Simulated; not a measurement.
Runs of the program on HgS. The structure is cubic, space group F-43m (No. 216). Conventional cell: a = 5.852 Å, b = 5.852 Å, c = 5.852 Å, α = 90.00°, β = 90.00°, γ = 90.00°. Hg (site symmetry -43m) has 4 S at 2.53 Å as nearest neighbours. S (site symmetry -43m) has 4 Hg at 2.53 Å as nearest neighbours. Measurements of this composition are mostly on another form, of space group No. 152.

```csv
task,level,spin,cell,k mesh,cutoff (eV),atoms under strain,points for each segment of the path,q mesh,gap on the mesh (eV),pressure (GPa),relaxed volume (Å³/atom)
elastic constants,LDA,off,as given,6 × 6 × 6,420,relaxed,-,-,none,-1.3,-
relaxation of cell and atoms,revPBE,off,relaxed,8 × 8 × 8,420,-,-,-,none,0.0,27.74
relaxation of cell and atoms,BLYP,off,relaxed,8 × 8 × 8,420,-,-,-,none,0.0,28.91
relaxation of cell and atoms,RPBE+D3(BJ),off,relaxed,8 × 8 × 8,420,-,-,-,-,0.0,23.89
relaxation of cell and atoms,RPBE+D4,off,relaxed,8 × 8 × 8,420,-,-,-,-,0.0,25.88
band structure,r2SCAN,"SOC, no magnetisation",as given,6 × 6 × 6,500,-,14,-,0.12,1.8,-
phonons,PBEsol,off,as given,6 × 6 × 6,420,-,8,2 × 2 × 2,none,-,-
band structure,r2SCAN,off,as given,8 × 8 × 8,500,-,14,-,none,(b),-
band structure,BLYP,off,as given,8 × 8 × 8,420,-,14,-,none,(a),-
elastic constants,PBEsol,off,as given,6 × 6 × 6,420,relaxed,-,-,none,0.8,-
relaxation of cell and atoms,revPBE+D4,off,relaxed,8 × 8 × 8,420,-,-,-,none,0.0,25.78
relaxation of cell and atoms,revPBE+D3(BJ),off,relaxed,8 × 8 × 8,420,-,-,-,-,0.0,25.62
```

Alike in all rows: potentials or basis built-in PAW; smearing fermi-dirac 0.05 eV.

Task: Estimate the missing entries.

Result: (a) 8.4; (b) 2.5.

Caveats: the PAW data sets come from PBE, with cores solved anew for the run's functional, which leaves a small shift of forces and pressure; the plane-wave basis is chosen anew once the cell has moved, so the energies of steps on either side of that aren't comparable (some runs); elastic constants of metals need much finer meshes, so these are rough (some runs); spin-orbit coupling is left out, which moves the levels of the heavy elements (some runs); the volume moved by +11 % from the deposited cell, more than functionals usually miss (some runs); the volume moved by over 15 % (some runs); the volume moved by +15 % from the deposited cell, more than functionals usually miss (some runs).

A k mesh can miss the band edges, and rows without SOC leave out spin-orbit coupling on Hg.

A gap of «none» marks a metal or a gap under the smearing width.

Runs at the PBE level aren't shown here.

Timing: 12 timed runs behind this took 5.8 to 55 s of wall time each (median 14 s), on 2 threads of Intel Xeon at 2.5 GHz (Skylake/Cascade Lake). For example: BLYP band structure, 5.8 s; revPBE+D4 cell relaxation, 9.4 s; RPBE+D4 cell relaxation, 11 s; r2SCAN band structure, 17 s; LDA elastic-constant run, 23 s; r2SCAN band structure with spin-orbit coupling, 55 s. Launch command: `dft run input.yaml --threads 2 --pin off --max-ram 5632MiB --backend cpu --events-out ev --progress --plain --runs-dir out`. The times give a sense of scale, and aren't a controlled comparison. The hosts were shared, so the times are rough. The program was a development build.
